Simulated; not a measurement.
HgSe:

```
Hg Se
1.0
     0.00000    2.90461    2.90461
     2.90461    0.00000    2.90461
     2.90461    2.90461    0.00000
Hg Se
1 1
Direct
  0.00000 0.00000 0.00000
  0.50000 0.50000 0.50000
```

Measurements of this composition are mostly on another form, of space group No. 216.

Program: an electronic-structure code. Alike in all runs: task band structure; potentials or basis built-in PAW; cell as given; smearing fermi-dirac 0.05 eV. Hardware: 2 threads of Arm Neoverse V1, with other jobs on the host.

Q: Order these runs on this cell by their wall time, lowest first.
A. level r2SCAN; spin SOC, no magnetisation; k mesh 6 × 6 × 6; cutoff (eV) 500
B. level r2SCAN; spin off; k mesh 8 × 8 × 8; cutoff (eV) 500
C. level BLYP; spin off; k mesh 8 × 8 × 8; cutoff (eV) 420

A: C (3.2 s), B (9.1 s), A (64 s).

Runs at the PBE level aren't shown here.
